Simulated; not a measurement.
KTaF₆: Field gradients at the nuclei

The cell is a Materials Project structure (computed, not necessarily an observed phase), taken as it stands.

Space group P-4c2 (No. 116); a = 5.2887, c = 9.9723 Å.

| site | Wyckoff | site symmetry | x | y | z |
| --- | --- | --- | --- | --- | --- |
| K | 2c | -4.. | 0.0000 | 0.0000 | 0.0000 |
| Ta | 2b | 2.22 | 0.5000 | 0.5000 | 0.2500 |
| F5 | 4e | ..2 | 0.2418 | 0.2418 | 0.2500 |
| F9 | 8j | 1 | 0.3072 | 0.6724 | 0.1141 |

One atom of each set is listed.

The numbers come from a DFT calculation (PBE, plane waves and PAW, scalar-relativistic, 420 eV cutoff, Γ-centred 4×4×2 k-points, Fermi–Dirac smearing 0.02 eV).

C_Q = eQV_zz/h, which is 24.18 MHz for Q = 1 b and V_zz = 10²¹ V/m²; η = (V_xx − V_yy)/V_zz.

K-41: I = 3/2, Q = 73.40 mb; Ta-181: I = 7/2, Q = 3170 mb. Quadrupole moments are those of Pyykkö's year-2017 table.

```json
{"site": "K", "atoms": "2", "first shell": "8 F at 2.63–3.08 Å", "V_zz (10²¹ V/m²)": "0.42", "η": "0.00", "C_Q (MHz)": "0.753"}
{"site": "Ta", "atoms": "2", "first shell": "6 F at 1.93 Å", "V_zz (10²¹ V/m²)": "-1.87", "η": "0.39", "C_Q (MHz)": "-143"}
{"site": "F5", "atoms": "4", "first shell": "1 Ta at 1.93 Å; also 2 K at 3.08 Å", "V_zz (10²¹ V/m²)": "4.26", "η": "0.47", "C_Q (MHz)": "–"}
{"site": "F9", "atoms": "8", "first shell": "1 Ta at 1.93 Å; also 1 K at 2.63 Å", "V_zz (10²¹ V/m²)": "4.81", "η": "0.07", "C_Q (MHz)": "–"}
```

An axis of threefold or higher order runs through K, so V_zz lies along it and η is zero. At F5 and F9 V_zz points along its bond to Ta (within 4°) in each case.

F has no stable isotope with a ground-state quadrupole moment in the table, so no C_Q is given.

Without spin–orbit coupling the gradients at and beside Ta can be off by some per cent, at some sites by more. With these PAW files V_zz is typically within 2 to 3 % of all-electron values, but misses above 10 % occur on Ta.

Hardware: 1 thread of Intel Xeon Platinum 8375C CPU @ 2.90GHz (Ice Lake) (x86_64; 48 cores open to the job, memory cap 2.5 GiB, no GPU), a shared host with a load of 0.5 a core. Wall time 24 s, CPU time 24 s, peak memory 0.62 GiB.
